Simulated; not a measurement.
The following input was run with an electronic-structure code.

```yaml
crystal:
  lattice:
    - [7.3682140811, -1.821, 0.0]
    - [7.3682140811, 1.821, 0.0]
    - [-3.2700039803, 0.0, 8.7862221102]
  atoms:
    - { symbol: Nb, position: [0.3603, 0.3603, 0.7088] }
    - { symbol: Nb, position: [0.6397, 0.6397, 0.2912] }
    - { symbol: Nb, position: [0.0, 0.0, 0.0] }
    - { symbol: Te, position: [0.703, 0.703, 0.6208] }
    - { symbol: Te, position: [0.297, 0.297, 0.3792] }
    - { symbol: Te, position: [0.0039, 0.0039, 0.3098] }
    - { symbol: Te, position: [0.9961, 0.9961, 0.6902] }
    - { symbol: Te, position: [0.3503, 0.3503, 0.9904] }
    - { symbol: Te, position: [0.6497, 0.6497, 0.0096] }
basis:
  ecutwfc: 420
kpoints:
  mp_grid: { grid: [6, 6, 2] }
hamiltonian:
  xc: pbesol
scf:
  occupations: { method: gaussian, width: 0.1 }
output:
  forces: true
  stress: true
  eigenvalues: true
```

Run as
```bash
dft run input.yaml --threads 2 --pin off --max-ram 5120MiB --backend cpu --events-out ev --progress --plain --runs-dir out
```

Theory: DFT PBEsol, scalar-relativistic, plane waves, PAW.

Part of what the program printed, abridged:

```
Pseudopotentials: kind: paw
Pseudopotential: Nb, paw, valence charge 13, recommended cutoff 420 eV (normal)
Pseudopotential: Te, paw, valence charge 16, recommended cutoff 420 eV (normal)
Functional definition: PBEsol
Crystal: 9 atoms, lattice volume = 235.779 Å³
Basis set: ecut = 420 eV, 4611 PW (Γ), FFT grids on a1−a2, a2, a3, exchange–correlation on 50×108×128 points (8 copies of the dense FFT grid, shifted against one another)
Bands: 81, of which v1, the nominal top of the filled ones, is band 68 counted from 1 (67 counted from 0)
Symmetry: 4 space group operations
Space group: C2/m (ITA 12), of the structure as read, at distance tolerance 6.2e-5 Å
k-points: 26 of 72
Initial density: superposition of atomic densities (neutral atoms: chi_scale 0, normalization atom), corrected by the library's trained network
Initial wavefunctions: pseudopotential atomic-orbital guess
Functional: x = pbesol(κ = 0.804, μ = 0.12345679), c = pbesol(β = 0.046)
SCF iter   1: F=—  HF=-54899.785792 eV  |F-HF|=—  |Δ(HF+E_count)|=         —  Δρ=4.61e-3  dr2=3.96e-2  ethr=1.77e-3  ⟨swp⟩=6.5  Hψ=8479  notcnv=0
SCF iter   2: F=—  HF=-54899.781286 eV  |F-HF|=—  |Δ(HF+E_count)|=   4.51e-3  Δρ=1.92e-3  dr2=1.06e-2  ethr=2.93e-5  ⟨swp⟩=2.1  Hψ=4157  notcnv=0  defer=9
SCF iter   3: F=—  HF=-54899.776593 eV  |F-HF|=—  |Δ(HF+E_count)|=   4.69e-3  Δρ=6.65e-4  dr2=8.48e-4  ethr=7.87e-6  ⟨swp⟩=2.0  Hψ=3657  notcnv=0  defer=9
SCF iter   4: F=—  HF=-54899.776685 eV  |F-HF|=—  |Δ(HF+E_count)|=   9.25e-5  Δρ=1.06e-4  dr2=4.82e-5  ethr=6.28e-7  ⟨swp⟩=2.0  Hψ=2382  notcnv=0  defer=9
SCF iter   5: F=—  HF=-54899.776745 eV  |F-HF|=—  |Δ(HF+E_count)|=   5.91e-5  Δρ=2.86e-5  dr2=4.37e-6  ethr=3.57e-8  ⟨swp⟩=3.0  Hψ=3744  notcnv=0  defer=9
SCF iter   6: F=—  HF=-54899.776744 eV  |F-HF|=—  |Δ(HF+E_count)|=   9.24e-8  Δρ=8.51e-6  dr2=5.21e-7  ethr=3.24e-9  ⟨swp⟩=2.0  Hψ=2449  notcnv=0  defer=9
SCF iter   7: F=-54899.776744 eV  HF=-54899.776744 eV  |F-HF|=3.11e-8  |Δ(HF+E_count)|=   3.76e-8  Δρ=3.16e-6  dr2=5.53e-8  ethr=7.41e-11  ⟨swp⟩=10.5  Hψ=9019  notcnv=0
SCF 1 converged in 7 iterations: F = -54899.776744 eV  dr2 = 5.53e-8
SCF converged after 7 iterations
Free energy (F): -54899.776744 eV
Harris-Foulkes:  -54899.776744 eV  (|F-HF|=3.11e-8)
Internal energy: -54899.752452 eV  (E = F + TS)
E sigma→0 (E₀):  -54899.764598 eV
Entropy (-TS):   -0.024292 eV (-2.699 meV/atom)
Fermi energy:    11.766497 eV
--- Per-component energies (eV) ---
  E_band       = -1731.488960
  E_kinetic    = 2267.008533
  E_local      = -9809.110844  (includes V_loc(G=0)·N_el)
  E_nonlocal   = -1481.016784
  E_hartree    = 5582.366851
  E_xc         = -1263.935754
  E_vxc        = -1263.074507  (∫ρ·V_xc dr)
  E_paw        = -36563.396114  (= ΣΔE_a)
  E_vpaw       = -2610.033216  (= ΣTr[D̂ρ^β])
  E_aug_tail   = -0.001083  (compensation charges beyond the density's cutoff)
  E_ewald      = -13634.482275
  E_core_change = 2.815018  (= ΣΔE_core)
  E_smearing   = -0.024292  (= −TS)
--- Forces (eV/Å), atoms counted from 1 ---
  atom   1  Nb     0.21973453     0.00000000     0.30994924
  atom   2  Nb    -0.21973453     0.00000000    -0.30994924
  atom   3  Nb     0.00000000     0.00000000     0.00000000
  atom   4  Te     0.08308628     0.00000000    -0.11173508
  atom   5  Te    -0.08308628     0.00000000     0.11173508
  atom   6  Te     0.22785175     0.00000000    -0.10609544
  atom   7  Te    -0.22785175     0.00000000     0.10609544
  atom   8  Te     0.23392027     0.00000000    -0.12330342
  atom   9  Te    -0.23392027     0.00000000     0.12330342
--- Stress (GPa, compression-positive) ---
       -2.198748       0.000000       0.191239
        0.000000      -2.231264       0.000000
        0.191240       0.000000      -2.196113
  P = ⅓ Tr σ = -2.2087 GPa (-22.087 kbar)
--- Band table (eV; the first three rows and the last of 26) ---
  k-point 0: bands = ["-43.2284", "-43.2167", "-43.2042", "-24.9162", "-24.9107", "-24.9078", "-24.9058", "-24.8839", "-24.8826", "-24.8635", "-24.8628", "-24.8607", "-24.8595", "-24.8513", "-24.8513", "-24.8483", "-24.8474", "-24.8442", "-24.8424", "-24.8357", "-24.8353", "-24.8149", "-24.8142", "-24.7826", "-24.7798", "-24.7786", "-24.7736", "-24.7595", "-24.7551", "-24.7365", "-24.7335", "-24.7281", "-24.7232", "-19.4369", "-19.3763", "-19.3583", "-19.3468", "-19.3321", "-19.3016", "-19.2862", "-19.2637", "-19.1609", "-0.9930", "0.1096", "0.2821", "0.7060", "0.7715", "1.1553", "6.0501", "7.0365", "7.0772", "7.3234", "7.8083", "8.3423", "9.2414", "9.5098", "9.7955", "9.8630", "10.1248", "1 ...
  k-point 1: bands = ["-43.2283", "-43.2169", "-43.2041", "-24.9162", "-24.9107", "-24.9078", "-24.9058", "-24.8857", "-24.8811", "-24.8637", "-24.8626", "-24.8607", "-24.8594", "-24.8514", "-24.8512", "-24.8479", "-24.8477", "-24.8452", "-24.8414", "-24.8359", "-24.8351", "-24.8147", "-24.8143", "-24.7826", "-24.7797", "-24.7786", "-24.7736", "-24.7595", "-24.7551", "-24.7364", "-24.7335", "-24.7281", "-24.7232", "-19.4448", "-19.3769", "-19.3481", "-19.3462", "-19.3304", "-19.3027", "-19.2843", "-19.2640", "-19.1654", "-0.6492", "-0.5824", "0.4000", "0.6954", "1.0152", "1.1983", "6.3862", "6.5031", "6.8624", "7.0857", "8.4071", "8.6663", "9.4167", "9.6474", "9.8297", "9.8570", "9.9636", "1 ...
  k-point 2: bands = ["-43.2255", "-43.2155", "-43.2045", "-24.9180", "-24.9117", "-24.9048", "-24.9028", "-24.8821", "-24.8807", "-24.8651", "-24.8638", "-24.8599", "-24.8586", "-24.8525", "-24.8522", "-24.8478", "-24.8468", "-24.8440", "-24.8424", "-24.8366", "-24.8363", "-24.8133", "-24.8127", "-24.7807", "-24.7772", "-24.7766", "-24.7748", "-24.7603", "-24.7565", "-24.7361", "-24.7334", "-24.7277", "-24.7234", "-19.4317", "-19.4157", "-19.3553", "-19.3528", "-19.3385", "-19.3205", "-19.2738", "-19.2633", "-19.1645", "-0.7084", "0.3068", "0.4868", "0.7350", "0.9120", "1.2268", "6.4244", "7.1809", "7.2838", "7.5172", "7.8150", "8.4543", "9.0214", "9.0979", "9.3545", "9.5885", "9.6520", "9. ...
  k-point 25: bands = ["-43.2284", "-43.2167", "-43.2042", "-24.9191", "-24.9081", "-24.9079", "-24.9055", "-24.8856", "-24.8811", "-24.8634", "-24.8629", "-24.8626", "-24.8580", "-24.8516", "-24.8508", "-24.8477", "-24.8472", "-24.8456", "-24.8413", "-24.8360", "-24.8354", "-24.8147", "-24.8143", "-24.7826", "-24.7797", "-24.7783", "-24.7733", "-24.7595", "-24.7552", "-24.7364", "-24.7334", "-24.7281", "-24.7232", "-19.4369", "-19.3763", "-19.3583", "-19.3468", "-19.3321", "-19.3016", "-19.2862", "-19.2637", "-19.1609", "-0.4429", "-0.3079", "0.1803", "0.3116", "0.9550", "1.0470", "7.0317", "7.6076", "7.7851", "7.8410", "8.0726", "8.2728", "8.3564", "8.7278", "9.2577", "9.6783", "9.8778", " ...
```

Self-consistency was reached.

It took 12 s on 2 threads of Arm Neoverse V1, on a shared host, peak memory 0.75 GiB.

The k mesh is coarse.